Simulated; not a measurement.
## All-electron card of Cs$_{3}$Sb

```
CELL_PARAMETERS angstrom
0.00000 4.62278 4.62278
4.62278 0.00000 4.62278
4.62278 4.62278 0.00000
ATOMIC_POSITIONS crystal
Cs 0.75000 0.75000 0.75000
Cs 0.25000 0.25000 0.25000
Cs 0.50000 0.50000 0.50000
Sb 0.00000 0.00000 0.00000
```

Atom numbers follow the list: Cs1, Cs2, Cs3, Sb4.

Structure from Materials Project entry mp-10378 (possibly hypothetical), not relaxed further.

No spin–orbit coupling, which matters for the heavy atoms here.

Levels of theory: DFT, LDA, all-electron LAPW, scalar-relativistic; DFT, LDA, PAW with the program's default frozen-core files, scalar-relativistic.

For LAPW: a Γ-centred 5×5×5 k mesh, Fermi–Dirac smearing of 0.03 eV, basis error target 1 meV/atom, no spin polarisation. PAW takes a cutoff of 420 eV at this cell (files made with PBE, cores remade for this functional). The runs share mesh, smearing and spin set-up. Values come from LAPW unless marked.

```yaml
Band_gap: 0.48 eV, indirect from X (0.5, 0, 0.5) to Γ
Volume_per_atom: 49.39 Å³
```

Task: Give the computed value. Pressure at this cell.

Result: -1.50 GPa.

Task: Give the computed value. Bader charges (from the PAW run).

Result: Cs1 +0.55, Cs3 +0.61, Sb4 -1.70 e.

Task: Predict this quantity. Smallest direct gap on the path.

Result: 0.87 eV.

Task: Löwdin charges (with 0.46 e of the cell spilling out of the atomic basis, so their sizes and signs hang on that basis): what does the calculation give?

Result: Cs1 0.63, Cs3 0.75, Sb4 -1.56 e.

Run times: of two timed runs behind this (inputs of 4 atoms), the shorter took 29 s of wall time and the longer 31 s, on one thread (processor not recorded). The program was a development build.
